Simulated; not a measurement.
## ThGe2Pd2 under changes of volume

One of the cells (19.012 Å³/atom); the others are scaled copies at fixed shape and fractional positions:

```
Th Pd Ge
1.0
    -2.16172    2.16172    5.08546
     2.16172   -2.16172    5.08546
     2.16172    2.16172   -5.08546
Th Pd Ge
1 2 2
Direct
  0.00000 0.00000 0.00000
  0.25000 0.75000 0.50000
  0.75000 0.25000 0.50000
  0.62500 0.62500 0.00000
  0.37500 0.37500 0.00000
```

| Item | Value |
| --- | --- |
| Program | unnamed code |
| Functional | r2SCAN |
| Dispersion | D3(BJ)-ATM |
| Potentials or basis | built-in PAW |
| Cutoff | 500 eV (not typed: the program's choice for these potentials) |
| k mesh | 9 × 9 × 9 |
| Occupations | cold, width 0.05 eV |
| Spin | no spin polarisation |

| volume (Å³/atom) | energy over the lowest point (meV/atom) | pressure (GPa) | largest force (eV/Å) |
| --- | --- | --- | --- |
| 17.893 | ? | ? | ? |
| 18.266 | 7.43 | 4.8 | 0.836 |
| 18.639 | 0.13 | 1.5 | 0.711 |
| 19.012 | 0.00 | -1.4 | 0.597 |
| 19.384 | 6.26 | -4.0 | 0.495 |
| 19.757 | 18.22 | -6.3 | 0.403 |

Problem. What does the run at 17.893 Å³/atom give?

Solution. Energy over the lowest point 22.75 meV/atom; pressure 8.4 GPa; largest force 0.975 eV/Å.

Worked out: A Birch-Murnaghan fit of order 3 (a polynomial in V^(-2/3)) to the other rows has its minimum at 18.83 Å³/atom with B0 = V·E''(V) = 147 GPa and B' = 4.8 at fixed shape and positions, which overstates the stiffness. It gives 22.80 meV/atom at 17.893 Å³/atom, against the run's 22.75, and -dE/dV = 8.5 GPa, against 8.4.

Energies are extrapolated to zero smearing.

Caveats: the magnetic or orbital state may not be the lowest; the cell's inner coordinates are idealised or old, which leaves forces on the atoms; pairwise dispersion overbinds metals, which lowers pressure and volume; the PAW data sets come from PBE, with cores solved anew for the run's functional, which leaves a small shift of forces and pressure.

Timing: 6 timed runs behind this (inputs of 5 atoms) took 22 to 28 s of wall time each (median 23 s), on 2 threads of Arm Neoverse V1. Launch command: `dft run input.yaml --threads 2 --pin off --max-ram 5120MiB --backend cpu --events-out ev --progress --plain --runs-dir out`. The hosts were shared, and the program was a development build.
